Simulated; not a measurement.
## MgS: from supercell energies to defect levels (Ni on the Mg site)

Level of theory: DFT PBE, scalar-relativistic, plane waves, PAW. Run with 420 eV cutoff, 2×2×2 k-mesh, shifted by half a step, Gaussian smearing of 0.01 eV, collinear spin.

Host crystal, relaxed:

```
CELL_PARAMETERS angstrom
0.00000 2.84861 2.84861
2.84861 0.00000 2.84861
2.84861 2.84861 0.00000
ATOMIC_POSITIONS crystal
Mg 0.00000 0.00000 0.00000
S 0.75000 0.75000 0.75000
```

The Ni on the Mg site was set at (0.000, 0.000, 0.000) of the host cell, in a supercell of 32 sites (740 Å³), relaxed at fixed cell in each charge q. The host's Kohn–Sham gap is 3.37 eV and its static dielectric constant 6.7 (mean). For each charge: the supercell's free energy over the neutral one with q electrons exchanged at the valence band top, F(q) − F(0) + qE_v; the image-charge term; and the term that aligns the potential far from the defect with the host's.

```
 q F(q) − F(0) + qE_v (eV) image charge (eV) alignment (eV)
+1                   -1.182              0.342           0.004
 0                    0.000              0.000           0.000
-1                    2.030              0.342          -0.010
```

Question: Add the terms and find the levels between neighbouring charges, ε(q/q′) = [A(q′) − A(q)]/(q − q′), with and without the two corrections.

Answer: A(q): -0.836 eV for +1, 0.000 eV for 0, 2.362 eV for -1.
```json
{"level": "(+1/0)", "corrected (eV over E_v)": "0.84", "uncorrected (eV)": "1.18"}
{"level": "(0/-1)", "corrected (eV over E_v)": "2.36", "uncorrected (eV)": "2.03"}
```

As a check, a point charge in a simple cubic cell of this volume has q²αe²/(2εL) = 0.336 q² eV (e² = 14.40 eV Å, α = 2.837, L = 9.04 Å); the shape of the real cell can change it somewhat. The term grows as q², so it pushes donor levels down and acceptor levels up. The program doubts the alignment for q = +1, -1, so levels beside it are uncertain by about that term.

Question: Which of these charges is lowest with the Fermi level at the valence band top, at mid-gap and at the conduction band bottom?

Answer: The line A(q) + qE_F that lies lowest gives the charge: +1 at E_F = 0.00 eV, 0 at E_F = 1.69 eV, -1 at E_F = 3.37 eV. In charge 0, -1 the cell has partly filled levels, from a carrier spread over the host's bands, a defect level that the small cell broadens into a band, or a degenerate defect level that the symmetric start can't split, so the levels beside it are doubtful. Charges beyond those computed could lie lower near the band edges.

Question: The neutral defect forms at 3.43 eV with atoms taken from and returned to the elements. What are the formation energies at those three Fermi levels, and what share of sites would hold the defect at 1200 K with E_F at mid-gap, if the host still stood at that temperature?

Answer: E_f = E_f(0) + A(q) + qE_F = 2.59, 3.43, 2.42 eV. In the dilute limit the share is exp(−E_f/k_BT) = exp(−3.428/0.1034) = 4.0×10⁻¹⁵, leaving out degeneracy and vibrational entropy. Both elements stand at their elemental potentials, a limit that the host or competing compounds often put out of reach. The small cell and the narrow Kohn–Sham gap leave errors of tenths of an eV or more, which change the share by orders of magnitude.

This zinc-blende form isn't the usual stable structure of the compound.

Timing: 7 of the runs behind this took 5.3 s to 2.4 min of wall time each (median 25 s), on 1 to 10 threads of Arm Neoverse V1 or Intel Xeon Platinum 8259CL (Skylake/Cascade Lake), where recorded. For example: PBE single point, 11 s on 4 threads; PBE relaxation (3 runs), 1.7 to 2.4 min each on 4 threads. Launch command of the longest: `dft run input.yaml --threads 4 --pin off --max-ram 6144MiB --backend cpu --events-out ev --progress --plain --runs-dir out`. Each time covers all that its run computed. Some machines were shared, so the times are rough. The program was a development build.
